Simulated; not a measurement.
Level of theory: DFT PBE, scalar-relativistic, plane waves, PAW. Settings: cutoff 420 eV, Γ-centred meshes spaced at most about 0.3 Å⁻¹, and about 0.25 Å⁻¹ or finer for metals (2π included), Gaussian smearing. Spin is collinear in cells that carry moments; the others ran without spin or lost their moments.

Each guess is relaxed in cell and atoms at zero pressure, on a coarse mesh first where it starts far from rest and then on a converged one. The steps can't lower the symmetry of the start, but it can rise. Energies are static (0 K, no zero-point motion).

Two unrelaxed guesses for VF₂:

Guess 1. (collinear spin from parallel moments)

```
V F
1.0
     3.06017    0.00000    0.00000
    -1.53009    2.65019    0.00000
     0.00000    0.00000    4.41037
V F
1 2
Direct
  0.00000 0.00000 0.50000
  0.00000 0.00000 0.86505
  0.00000 0.00000 0.13495
```

Guess 2. (collinear spin from parallel moments)

```
V F
1.0
     0.00000    2.56049    2.56049
     2.56049    0.00000    2.56049
     2.56049    2.56049    0.00000
V F
1 2
Direct
  0.00000 0.00000 0.00000
  0.25000 0.25000 0.25000
  0.75000 0.75000 0.75000
```

Question: Do they relax into the same structure? If not, which is lower?

Answer: No. Guess 2 ends lower, by 278 meV/atom. Guess 1: P6/mmm at 11.9 Å³/atom → P6/mmm at 16.4 Å³/atom; Guess 2: Fm-3m at 11.2 Å³/atom → Fm-3m (fluorite type) at 11.6 Å³/atom. Counting F atoms around V (those within 1.25 times the shortest such distance or 1.15 times the sum of covalent radii), the end of guess 1 has V 2 and the end of guess 2 has V 8. End of guess 1. Conventional cell: a = 2.889 Å, c = 6.800 Å. V is surrounded by 2 F at 1.73 Å; F has 1 V at 1.73 Å. End of guess 2. Conventional cell: a = 5.179 Å. V has 8 F at 2.24 Å; F is surrounded by 4 V at 2.24 Å and 6 F at 2.59 Å.

Ends held by symmetry can be saddle points. Neither end is the lowest form computed: that has the rutile type, space group P4_2/mnm (No. 136), is reached from a cell as deposited in COD and lies 269 meV/atom below the better end. Weakly bound directions are ill-defined at this level, which has no dispersion term (P6/mmm), and this can change margins and order among such cells. In such compounds of V a zero gap at this level may well be an artefact, since no Hubbard U is applied. In P6/mmm an odd number of electrons in the primitive cell allows no gap without spin; a larger cell or a magnetic state could open one. Another magnetic order may lie lower. Some candidate types were left out of the draw beforehand, so a known form may be missing.
